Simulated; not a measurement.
Input file:

```yaml
crystal:
  lattice:
    - [7.8849376907, 0.0, 0.0]
    - [-3.9424688454, 6.8285563474, 0.0]
    - [0.0, 0.0, 24.490818499]
  atoms:
    - { symbol: Cl, position: [0.1666666667, 0.3333333333, 0.3266530271] }
    - { symbol: Cl, position: [0.1666666667, 0.8333333333, 0.3266530271] }
    - { symbol: Cl, position: [0.6666666667, 0.3333333333, 0.3266530271] }
    - { symbol: Cl, position: [0.6666666667, 0.8333333333, 0.3266530271] }
    - { symbol: Na, position: [0.3333333333, 0.1666666667, 0.3923717848] }
    - { symbol: Na, position: [0.3333333333, 0.6666666667, 0.3923717848] }
    - { symbol: Na, position: [0.8333333333, 0.1666666667, 0.3923717848] }
    - { symbol: Na, position: [0.8333333333, 0.6666666667, 0.3923717848] }
    - { symbol: Cl, position: [0.3178389325, 0.6339084924, 0.5444779182] }
    - { symbol: Cl, position: [0.5739564012, 0.1351517782, 0.4896632152] }
    - { symbol: Cl, position: [-0.1876502363, 0.6271745736, 0.5596097468] }
    - { symbol: Cl, position: [0.0631308633, 0.1211507897, 0.4931297483] }
    - { symbol: Na, position: [0.4277603467, 0.3626341309, 0.535614413] }
    - { symbol: Na, position: [0.6849716763, 0.8658286061, 0.5096896152] }
    - { symbol: Na, position: [-0.0555343995, 0.3838348373, 0.5200285653] }
    - { symbol: Na, position: [0.2024312233, 0.9030819369, 0.5416958662] }
    - { symbol: C, position: [0.4672299053, 0.9662932666, 0.6716080946] }
    - { symbol: C, position: [0.5067247687, 1.1445983099, 0.6399202072] }
    - { symbol: O, position: [0.6904630719, 1.2930124691, 0.6448960608] }
    - { symbol: O, position: [0.3843855219, 1.1508156245, 0.6094924475] }
    - { symbol: H, position: [0.3182392067, 0.8951580379, 0.6881902064] }
    - { symbol: H, position: [0.4737993745, 0.861032691, 0.6430788217] }
    - { symbol: H, position: [0.5748140431, 1.0007205603, 0.7041136315] }
    - { symbol: H, position: [0.7130246909, 1.4030979482, 0.6198967858] }
basis:
  ecutwfc: 420
kpoints:
  mp_grid: { grid: [2, 2, 1] }
hamiltonian:
  xc: pbe
  dispersion: d3bj
scf:
  occupations: { method: gaussian, width: 0.05 }
output:
  forces: true
  eigenvalues: true
  write_density: true
  volumetric_format: npy
efield:
  axis: 3
  dipole_correction: true
  ramp_width: 0.04
```

Command:
```bash
dft run input.yaml --threads 4 --pin off --max-ram 10240MiB --backend cpu --events-out ev --progress --plain --runs-dir out
```

The calculation used an electronic-structure code, DFT PBE+D3(BJ), scalar-relativistic, plane waves, PAW.

Part of what the program printed, abridged (final results; tables in files aren't shown):

```
SCF 1 converged in 29 iterations: F = -22251.847040 eV  dr2 = 3.11e-8
SCF converged after 29 iterations
Free energy (F): -22251.847040 eV
Harris-Foulkes:  -22251.847040 eV  (|F-HF|=2.79e-8)
Internal energy: -22251.829051 eV  (E = F + TS)
E sigma→0 (E₀):  -22251.838046 eV
Entropy (-TS):   -0.017989 eV (-0.750 meV/atom)
Fermi energy:    -1.533237 eV
Dipole field:    D = 0.271211 V/Å  (p = 1.976402 e·Å, saw-weighted, corrected)
Work function:   Φ+ = 1.5716 eV   Φ− = 8.2138 eV
Levels:          The Fermi level and band energies are counted from a zero that moves with the ramp; work functions are not
--- Per-component energies (eV) ---
  E_band       = -2941.677369
  E_kinetic    = 2839.206345
  E_local      = -77978.715141  (includes V_loc(G=0)·N_el)
  E_nonlocal   = 1306.077864
  E_hartree    = 36480.748402
  E_xc         = -1447.705604
  E_vxc        = -1728.955123  (∫ρ·V_xc dr)
  E_paw        = -7896.793885  (= ΣΔE_a)
  E_vpaw       = -381.635912  (= ΣTr[D̂ρ^β])
  E_aug_tail   = 0.000208  (compensation charges beyond the density's cutoff)
  E_efield     = 0.268011  (sawtooth field / dipole correction)
  E_vefield    = 40.837063  (∫n·V_field dr)
  E_ewald      = 24447.560051
  E_disp       = -2.475302  (pairwise vdW)
  E_smearing   = -0.017989  (= −TS)
--- Forces (eV/Å), atoms counted from 1 ---
  atom   1  Cl    -0.01532399     0.06989151     1.50972529
  atom   2  Cl    -0.00473037    -0.05356438     1.59329163
  atom   3  Cl     0.01129914     0.08501171     1.47795725
  atom   4  Cl     0.00741893    -0.04189840     1.71406521
  atom   5  Na     0.01142342    -0.06137585    -1.42410414
  atom   6  Na    -0.05911195     0.01082922    -1.59527948
  atom   7  Na    -0.01703954    -0.01323143    -1.59334830
  atom   8  Na     0.06433646    -0.00099976    -1.67562210
  atom   9  Cl     0.00036569    -0.00029670    -0.00111271
  atom  10  Cl     0.00080452     0.00150091     0.00020769
  atom  11  Cl     0.00067545    -0.00264189    -0.00168991
  atom  12  Cl    -0.00041662     0.00174892    -0.00055785
  atom  13  Na     0.00099016    -0.00216922     0.00101563
  atom  14  Na     0.00038853     0.00041943    -0.00153258
  atom  15  Na    -0.00029137     0.00085003     0.00007410
  atom  16  Na     0.00051014    -0.00215123    -0.00112800
  atom  17  C     -0.00304784    -0.02729751    -0.00077275
  atom  18  C      0.00092102     0.00502193    -0.00014776
  atom  19  O     -0.00945117     0.00928989    -0.00877567
  atom  20  O      0.00605561     0.00168485    -0.00063825
  atom  21  H      0.02340325     0.01454556    -0.00427865
  atom  22  H     -0.01152297     0.01903652     0.01760944
  atom  23  H     -0.01056044    -0.00806333    -0.01217555
  atom  24  H      0.00289889    -0.00614737     0.00725974
--- Band table (eV) ---
  k-point 0: bands = ["-55.6509", "-55.6276", "-55.4458", "-55.3871", "-53.0095", "-52.9574", "-52.7861", "-52.6725", "-27.7548", "-27.6194", "-27.5928", "-27.5680", "-27.5414", "-27.5379", "-27.5204", "-27.3863", "-27.3746", "-27.3501", "-27.3179", "-27.3128", "-27.2867", "-25.4176", "-24.9346", "-24.9190", "-24.9086", "-24.8776", "-24.8681", "-24.8591", "-24.7120", "-24.7029", "-24.6822", "-24.5953", "-24.5850", "-24.5740", "-18.9775", "-18.7644", "-18.6474", "-18.5421", "-18.4037", "-15.1845", "-14.1677", "-13.9955", "-13.9124", "-13.8781", "-12.5015", "-11.7168", "-11.5901", "-10.0071", "-9.5937", "-9.4651", "-8.0578", "-7.8839", "-7.8167", "-7.6831", "-7.3289", "-7.2200", "-7.0434", "-6 ...
  k-point 1: bands = ["-55.6509", "-55.6276", "-55.4458", "-55.3871", "-53.0095", "-52.9574", "-52.7861", "-52.6725", "-27.7549", "-27.6195", "-27.5927", "-27.5666", "-27.5419", "-27.5392", "-27.5198", "-27.3855", "-27.3745", "-27.3501", "-27.3180", "-27.3136", "-27.2867", "-25.4178", "-24.9346", "-24.9188", "-24.9084", "-24.8776", "-24.8680", "-24.8589", "-24.7121", "-24.7031", "-24.6823", "-24.5954", "-24.5851", "-24.5741", "-18.9749", "-18.7096", "-18.6690", "-18.5843", "-18.3991", "-15.1842", "-14.1260", "-13.9788", "-13.9750", "-13.8786", "-12.4997", "-11.7160", "-11.5922", "-10.0125", "-9.6006", "-9.4599", "-8.1310", "-7.8893", "-7.5716", "-7.5604", "-7.4727", "-7.4272", "-7.0375", "-6 ...
  k-point 2: bands = ["-55.6509", "-55.6276", "-55.4458", "-55.3871", "-53.0095", "-52.9574", "-52.7861", "-52.6725", "-27.7549", "-27.6195", "-27.5928", "-27.5671", "-27.5407", "-27.5394", "-27.5198", "-27.3858", "-27.3745", "-27.3504", "-27.3181", "-27.3132", "-27.2868", "-25.4178", "-24.9346", "-24.9183", "-24.9084", "-24.8776", "-24.8687", "-24.8591", "-24.7120", "-24.7030", "-24.6819", "-24.5954", "-24.5851", "-24.5744", "-18.9649", "-18.7275", "-18.6804", "-18.5456", "-18.4208", "-15.1842", "-14.1202", "-14.0212", "-13.9129", "-13.9041", "-12.4990", "-11.7167", "-11.5905", "-10.0126", "-9.5994", "-9.4659", "-8.0169", "-7.6443", "-7.5611", "-7.4757", "-7.4080", "-7.2229", "-7.1842", "-7 ...
  k-point 3: bands = ["-55.6509", "-55.6276", "-55.4458", "-55.3871", "-53.0095", "-52.9574", "-52.7861", "-52.6725", "-27.7547", "-27.6194", "-27.5927", "-27.5673", "-27.5426", "-27.5373", "-27.5200", "-27.3860", "-27.3745", "-27.3505", "-27.3179", "-27.3132", "-27.2870", "-25.4176", "-24.9346", "-24.9182", "-24.9084", "-24.8776", "-24.8688", "-24.8590", "-24.7120", "-24.7030", "-24.6819", "-24.5954", "-24.5851", "-24.5744", "-18.9678", "-18.7301", "-18.6772", "-18.5441", "-18.4198", "-15.1844", "-14.1206", "-14.0197", "-13.9189", "-13.8992", "-12.5012", "-11.7157", "-11.5927", "-10.0087", "-9.5919", "-9.4612", "-8.0198", "-7.6651", "-7.5786", "-7.4600", "-7.4297", "-7.2391", "-7.1412", "-7 ...
```

Self-consistency was reached.

It took 20 s on 4 threads of Arm Neoverse V1 (shared host), peak memory 2.7 GiB.